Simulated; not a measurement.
## ThB₂Ir₃: computed DOS

```cif
data_structure
_symmetry_space_group_name_H-M 'P6/mmm'
_symmetry_Int_Tables_number 191
_cell_length_a 5.4490
_cell_length_b 5.4490
_cell_length_c 3.2300
_cell_angle_alpha 90.000
_cell_angle_beta 90.000
_cell_angle_gamma 120.000
_cell_volume 83.06
loop_
_atom_site_label
_atom_site_type_symbol
_atom_site_symmetry_multiplicity
_atom_site_Wyckoff_symbol
_atom_site_fract_x
_atom_site_fract_y
_atom_site_fract_z
_atom_site_occupancy
Th1 Th 1 a 0.00000 0.00000 0.00000 1
B1 B 2 c 0.33333 0.66667 0.00000 1
Ir1 Ir 3 g 0.50000 0.00000 0.50000 1
```

The runs use the primitive cell with vectors (5.449, 0.000, 0.000), (-2.724, 4.719, 0.000), (0.000, 0.000, 3.230) Å, to which the k mesh refers.

The cell is COD entry 1510725, as deposited and not checked against the literature; nothing was relaxed.

Spin polarisation is left out, and whether a magnetic state lies lower isn't shown here.

No spin–orbit coupling, which matters for the heavy atoms here.

Method: DFT, PBE, all-electron LAPW, scalar-relativistic.

Settings: a Γ-centred 7×7×10 k mesh, Fermi–Dirac smearing of 0.05 eV, basis error target 0.5 meV/atom, no spin polarisation.

States per eV and cell, averaged over 0.4 eV, from -12.2 to 6.0 eV, with energies (bin centres) from the Fermi level; empty bins are left out. The partial columns, the largest 4 alone, are projections on Löwdin-orthogonalised atomic shells (those that the program's projection atoms carry: the occupied ones and, for some elements, an empty d or f shell; other empty shells have no column), summed over atoms of an element. Weights on diffuse s and p shells depend on that basis and aren't pure angular character.

```tsv
E (eV)	total	Ir 5d	Th 5f	B 2p	Th 6d
-12.1	0.02	0.00	0.00	0.00	0.00
-11.7	0.22	0.03	0.00	0.01	0.00
-11.3	0.38	0.05	0.00	0.02	0.01
-10.9	0.55	0.08	0.00	0.03	0.01
-10.5	0.86	0.13	0.00	0.06	0.02
-10.1	0.83	0.14	0.00	0.08	0.03
-9.7	1.48	0.40	0.01	0.12	0.08
-9.3	3.58	1.24	0.01	0.19	0.24
-8.9	1.43	0.42	0.01	0.15	0.09
-8.5	0.55	0.17	0.00	0.08	0.04
-8.1	0.43	0.12	0.00	0.05	0.03
-7.7	0.80	0.27	0.00	0.14	0.05
-7.3	0.93	0.39	0.00	0.22	0.07
-6.9	2.43	1.10	0.02	0.72	0.14
-6.5	3.48	1.68	0.03	1.11	0.13
-6.1	4.01	2.34	0.03	0.98	0.18
-5.7	3.95	2.55	0.05	0.73	0.18
-5.3	5.97	4.01	0.06	0.91	0.46
-4.9	5.36	3.79	0.04	0.95	0.24
-4.5	6.65	4.44	0.08	1.04	0.57
-4.1	5.60	3.79	0.06	0.89	0.42
-3.7	4.02	2.60	0.05	0.82	0.29
-3.3	4.96	3.43	0.11	0.54	0.51
-2.9	4.22	3.20	0.12	0.22	0.39
-2.5	6.65	5.18	0.19	0.34	0.51
-2.1	7.63	6.10	0.23	0.46	0.47
-1.7	5.01	4.08	0.16	0.33	0.21
-1.3	4.05	3.06	0.15	0.34	0.27
-0.9	2.61	1.33	0.13	0.53	0.33
-0.5	2.19	1.26	0.12	0.35	0.21
-0.1	2.36	1.07	0.15	0.22	0.73
0.3	2.17	0.85	0.23	0.32	0.53
0.7	2.15	0.66	0.40	0.30	0.54
1.1	2.52	1.01	0.52	0.34	0.43
1.5	5.48	2.05	1.32	0.93	0.87
1.9	6.96	2.11	2.69	0.87	0.92
2.3	6.57	1.47	3.62	0.53	0.58
2.7	9.33	0.84	7.21	0.36	0.30
3.1	10.58	0.75	8.12	0.55	0.65
3.5	5.76	0.48	4.41	0.38	0.32
3.9	2.75	0.25	1.60	0.33	0.34
4.3	2.40	0.29	0.80	0.46	0.61
4.7	3.24	0.46	0.46	0.71	1.19
5.1	4.44	0.65	0.42	0.90	1.71
5.5	4.04	0.59	0.28	0.81	1.49
5.9	4.70	0.71	0.24	0.94	1.75
```

(1) Which of the resolved shells contributes most within 0.3 eV of the Fermi level?

(2) Where is the centre of the filled Ir 5d states between -14 eV and the top of the filled states?

Answers

(1) Ir 5d, with 44 % of all states there; Th 6d follows with 29 %.

(2) -3.84 eV from the Fermi level.

Run time: the run behind this (6 atoms in its input) needed 2 min on 2 threads (processor not recorded). The program was a development build.
